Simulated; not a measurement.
Computed with an electronic-structure code, DFT PBE, scalar-relativistic, plane waves, PAW.

Plane waves to 420 eV, a k mesh through Γ of 6×6×6 on the computed 3-atom cell and Gaussian smearing (0.02 eV); no spin polarisation.

Structure with the computed forces (eV/Å) in the last three columns:

```xyz
3
Lattice="0.0000 3.1000 3.1000 3.1000 0.0000 3.1000 3.1000 3.1000 0.0000" Properties=species:S:1:pos:R:3:forces:R:3 pbc="T T T" pressure_GPa=1.30
Ba    0.0000    0.0000    0.0000    0.0000    0.0750    0.0000
F     1.5500    1.5950    1.5500    0.0000   -0.1270    0.0000
F     4.6501    4.6501    4.6501    0.0000    0.0520    0.0000
```

Stress tensor (GPa, compression positive):

```
 1.30  0.00 -0.30
 0.00  1.30  0.00
-0.30  0.00  1.30
```

Run time: the PBE single point behind this (3 atoms in its input) needed 3.9 s of wall time on one thread (processor not recorded). The program was a development build.
